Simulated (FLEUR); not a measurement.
**CeO2 under changes of volume**

One of the cells (13.175 Å³/atom); the others are scaled copies at fixed shape and fractional positions:

```xyz
3
Lattice="0.0000 2.7037 2.7037 2.7037 0.0000 2.7037 2.7037 2.7037 0.0000" Properties=species:S:1:pos:R:3 pbc="T T T"
Ce    0.0000    0.0000    0.0000
O     4.0555    4.0555    4.0555
O     1.3518    1.3518    1.3518
```

```yaml
Program: FLEUR MaX-R8.1 (patched build s14)
Functional: PW91
Potentials_or_basis: all-electron
Basis: FLAPW
Kmax: 4.33 1/bohr
k_mesh: 9 × 9 × 9
Occupations: fermi-dirac, width 0.05 eV
Spin: collinear spin, ferromagnetic start
Starting_moments: "[1.0, 0.0, 0.0] μB"
```

| volume (Å³/atom) | energy over the lowest point (meV/atom) | gap on the mesh (eV) |
| --- | --- | --- |
| 12.385 | ? | ? |
| 12.648 | 38.94 | 2.19 |
| 13.175 | 4.59 | 2.07 |
| 13.702 | 0.00 | 1.95 |
| 13.966 | 5.60 | 1.89 |

Question: What does the run at 12.385 Å³/atom give?

Answer: Energy over the lowest point 69.10 meV/atom; gap on the mesh 2.25 eV.

Worked out: A Birch-Murnaghan fit of order 2 (a polynomial in V^(-2/3)) to the other rows has its minimum at 13.55 Å³/atom with B0 = V·E''(V) = 194 GPa. It gives 68.35 meV/atom at 12.385 Å³/atom, against the run's 69.10. A straight line through the other rows of the gap, of slope -3.03 eV per unit of ln V, extrapolates to 2.25 eV, against the run's 2.25.

Energies are extrapolated to zero smearing.

Caveats: the magnetic or orbital state may not be the lowest; spin-orbit coupling is left out, which moves the levels of the heavy elements; an odd mesh through Γ misses points on the zone boundary, where band edges often lie; without U or exact exchange the f levels are misplaced, which can shift volumes.

Time and hardware: 5 timed runs behind this (PW91 equation of state; inputs of 3 atoms) needed 45 to 62 s of wall time each (median 53 s), on one thread of Intel Xeon 6975P-C (Granite Rapids). Launch command: `inpgen -f crystal.txt -profile fastHighL; fleur`. The hosts were shared with other jobs, which can slow a run.
